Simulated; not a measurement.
This is a relaxation of cell and atoms with a PAW code on BaZrO3 (I4/mcm) from a database structure; the level of theory is r2SCAN+rVV10. It starts from the PBEsol minimum.

```yaml
crystal:
  lattice:
    - [-2.9487273525, 2.9487273525, 4.1900926768]
    - [2.9487273525, -2.9487273525, 4.1900926768]
    - [2.9487273525, 2.9487273525, -4.1900926768]
  atoms:
    - { symbol: Ba, position: [0.75, 0.25, 0.5] }
    - { symbol: Ba, position: [0.25, 0.75, 0.5] }
    - { symbol: Zr, position: [0.0, 0.0, 0.0] }
    - { symbol: Zr, position: [0.5, 0.5, 0.0] }
    - { symbol: O, position: [0.75, 0.75, 0.0] }
    - { symbol: O, position: [0.25, 0.25, 0.0] }
    - { symbol: O, position: [0.2262024013, 0.7262024013, 0.9524048026] }
    - { symbol: O, position: [0.7737975987, 0.2737975987, 0.0475951974] }
    - { symbol: O, position: [0.7262024013, 0.7737975987, 0.5] }
    - { symbol: O, position: [0.2737975987, 0.2262024013, 0.5] }
kpoints:
  mp_grid: { grid: [6, 6, 6] }
hamiltonian:
  xc: r2scan
  dispersion: rvv10
scf:
  occupations: { method: fermi_dirac, width: 0.03 }
relax:
  f_tol: 0.01
  cell: {}
  max_steps: 120
```

The trajectory has 6 recorded frames, each with fractional positions and then forces in eV/Å along x, y and z. The last, and any step after a large change of cell, is solved on a basis re-selected at its cell; pressure is positive in compression.

Step 1: energy 0.0 meV/atom from step 1, largest force component 0.026 eV/Å, pressure +1.61 GPa; a = 5.912 Å, b = 5.912 Å, c = 5.912 Å, α = 120.16°, β = 120.16°, γ = 89.73°
```
Ba 0.7500 0.2500 0.5000     0.000   0.000   0.000
Ba 0.2500 0.7500 0.5000     0.000   0.000   0.000
Zr 0.0000 0.0000 0.0000     0.000   0.000   0.000
Zr 0.5000 0.5000 0.0000     0.000   0.000   0.000
O  0.7500 0.7500 0.0000     0.000   0.000   0.000
O  0.2500 0.2500 0.0000     0.000   0.000   0.000
O  0.2262 0.7262 0.9524     0.026   0.026   0.000
O  0.7738 0.2738 0.0476    -0.026  -0.026   0.000
O  0.7262 0.7738 0.5000    -0.026   0.026   0.000
O  0.2738 0.2262 0.5000     0.026  -0.026   0.000
```

Step 2: energy -0.6 meV/atom from step 1, largest force component 0.025 eV/Å, pressure -1.08 GPa; a = 5.943 Å, b = 5.943 Å, c = 5.943 Å, α = 120.14°, β = 120.14°, γ = 89.76°
```
Ba 0.7500 0.2500 0.5000     0.000   0.000   0.000
Ba 0.2500 0.7500 0.5000     0.000   0.000   0.000
Zr 0.0000 0.0000 0.0000     0.000   0.000   0.000
Zr 0.5000 0.5000 0.0000     0.000   0.000   0.000
O  0.7500 0.7500 0.0000     0.000   0.000   0.000
O  0.2500 0.2500 0.0000     0.000   0.000   0.000
O  0.2286 0.7286 0.9572     0.025   0.025   0.000
O  0.7714 0.2714 0.0428    -0.025  -0.025   0.000
O  0.7286 0.7714 0.5000    -0.025   0.025   0.000
O  0.2714 0.2286 0.5000     0.025  -0.025   0.000
```

Q: How does the relaxation go on, and where does it end?

A:
Step 3: energy -1.0 meV/atom from step 1, largest force component 0.019 eV/Å, pressure -0.16 GPa; a = 5.932 Å, b = 5.932 Å, c = 5.932 Å, α = 120.13°, β = 120.13°, γ = 89.78°
```
Ba 0.7500 0.2500 0.5000     0.000   0.000   0.000
Ba 0.2500 0.7500 0.5000     0.000   0.000   0.000
Zr 0.0000 0.0000 0.0000     0.000   0.000   0.000
Zr 0.5000 0.5000 0.0000     0.000   0.000   0.000
O  0.7500 0.7500 0.0000     0.000   0.000   0.000
O  0.2500 0.2500 0.0000     0.000   0.000   0.000
O  0.2295 0.7295 0.9590     0.019   0.019   0.000
O  0.7705 0.2705 0.0410    -0.019  -0.019   0.000
O  0.7295 0.7705 0.5000    -0.019   0.019   0.000
O  0.2705 0.2295 0.5000     0.019  -0.019   0.000
```

Step 4: energy -1.3 meV/atom from step 1, largest force component 0.003 eV/Å, pressure -0.04 GPa; a = 5.930 Å, b = 5.930 Å, c = 5.930 Å, α = 120.03°, β = 120.03°, γ = 89.94°
```
Ba 0.7500 0.2500 0.5000     0.000   0.000   0.000
Ba 0.2500 0.7500 0.5000     0.000   0.000   0.000
Zr 0.0000 0.0000 0.0000     0.000   0.000   0.000
Zr 0.5000 0.5000 0.0000     0.000   0.000   0.000
O  0.7500 0.7500 0.0000     0.000   0.000   0.000
O  0.2500 0.2500 0.0000     0.000   0.000   0.000
O  0.2362 0.7362 0.9724     0.003   0.003   0.000
O  0.7638 0.2638 0.0276    -0.003  -0.003   0.000
O  0.7362 0.7638 0.5000    -0.003   0.003   0.000
O  0.2638 0.2362 0.5000     0.003  -0.003   0.000
```

Step 5: energy -1.3 meV/atom from step 1, largest force component 0.001 eV/Å, pressure 0.00 GPa; a = 5.930 Å, b = 5.930 Å, c = 5.930 Å, α = 120.05°, β = 120.05°, γ = 89.91°
```
Ba 0.7500 0.2500 0.5000     0.000   0.000   0.000
Ba 0.2500 0.7500 0.5000     0.000   0.000   0.000
Zr 0.0000 0.0000 0.0000     0.000   0.000   0.000
Zr 0.5000 0.5000 0.0000     0.000   0.000   0.000
O  0.7500 0.7500 0.0000     0.000   0.000   0.000
O  0.2500 0.2500 0.0000     0.000   0.000   0.000
O  0.2376 0.7376 0.9752     0.001   0.001   0.000
O  0.7624 0.2624 0.0248    -0.001  -0.001   0.000
O  0.7376 0.7624 0.5000    -0.001   0.001   0.000
O  0.2624 0.2376 0.5000     0.001  -0.001   0.000
```

Step 6: energy -1.4 meV/atom from step 1, largest force component 0.001 eV/Å, pressure 0.00 GPa; a = 5.930 Å, b = 5.930 Å, c = 5.930 Å, α = 120.05°, β = 120.05°, γ = 89.91°
```
Ba 0.7500 0.2500 0.5000     0.000   0.000   0.000
Ba 0.2500 0.7500 0.5000     0.000   0.000   0.000
Zr 0.0000 0.0000 0.0000     0.000   0.000   0.000
Zr 0.5000 0.5000 0.0000     0.000   0.000   0.000
O  0.7500 0.7500 0.0000     0.000   0.000   0.000
O  0.2500 0.2500 0.0000     0.000   0.000   0.000
O  0.2376 0.7376 0.9752     0.001   0.001   0.000
O  0.7624 0.2624 0.0248    -0.001  -0.001   0.000
O  0.7376 0.7624 0.5000    -0.001   0.001   0.000
O  0.2624 0.2376 0.5000     0.001  -0.001   0.000
```

In 5 steps the volume changed by +1.1 %; between the first SCF and the last, each on a basis chosen for its cell, the energy fell by 1.4 meV an atom. At the end: the symmetry is I4/mcm (No. 140, tetragonal); a = 5.926 Å, c = 8.393 Å in the conventional setting, 14.74 Å³ an atom. Ba is surrounded by 12 O at 2.89–3.04 Å; Zr is surrounded by 6 O at 2.10 Å; O is surrounded by 2 Zr at 2.10 Å and 4 Ba at 2.96 Å; O is surrounded by 2 Zr at 2.10 Å and 4 Ba at 2.89–3.04 Å.

Command: `dft run input.yaml --threads 4 --pin off --max-ram 4608MiB --backend cpu --events-out ev --progress --plain --runs-dir out`. Wall time 66 s on 4 threads of Intel(R) Xeon(R) Platinum 8259CL CPU @ 2.50GHz (Skylake/Cascade Lake), on a shared host; peak host memory 1.4 GiB.

Calculated for a static, non-magnetic cell.
